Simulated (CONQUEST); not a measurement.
TiPbO3:

```
CELL_PARAMETERS angstrom
3.96905 0.00000 0.00000
0.00000 3.96905 0.00000
0.00000 0.00000 3.96905
ATOMIC_POSITIONS crystal
Pb 0.99525 0.99342 0.99252
Ti 0.51467 0.50385 0.49605
O 0.50395 0.50593 0.00423
O 0.98980 0.49524 0.49741
O 0.50542 0.99824 0.49560
```

The cell comes from a database or a generator and needn't be the stable form of this composition.

The cell isn't the ideal one: atoms moved at random, drawn with an rms of 0.05 Å.

Base run:

* Program: CONQUEST 1.3
* Functional: PBE
* Potentials or basis: PseudoDojo NC PBE, DZP, multi-site functions of range 3 bohr, grid cutoff 150 Ha
* k mesh: 7 × 7 × 7
* Occupations: fermi-dirac, width 0.05 eV
* Spin: no spin polarisation

Its results: band gap on the k mesh 0.88 eV, indirect (least direct gap 0.89 eV); pressure -8.1 GPa; largest force 1.330 eV/Å.

Q: The run is repeated on the same cell with these changes: potentials or basis from PseudoDojo NC PBE, DZP, multi-site functions of range 3 bohr, grid cutoff 150 Ha to PseudoDojo NC PBE, DZP, multi-site functions of range 6.5 bohr, grid cutoff 150 Ha. What comes out?

A: Band gap on the k mesh 1.75 eV, indirect (least direct gap 1.76 eV); pressure 1.7 GPa; largest force 0.625 eV/Å.

Caveats: multi-site functions contract the basis, which raises the energy a little and makes forces and stress less exact; spin-orbit coupling is left out, which as a rule narrows the gap of such compounds by several tenths of an eV; an odd mesh through Γ misses points on the zone boundary, where band edges often lie; the basis of atomic orbitals isn't converged, which shifts pressures, moduli and gaps.

Cost: of two timed runs behind this (PBE single point), the shorter took 2.9 min of wall time and the longer 3.5 min, on one thread of Intel Xeon Platinum 8375C (Ice Lake). Launch command: `OMP_NUM_THREADS=1 Conquest`. The hosts were shared with other jobs.
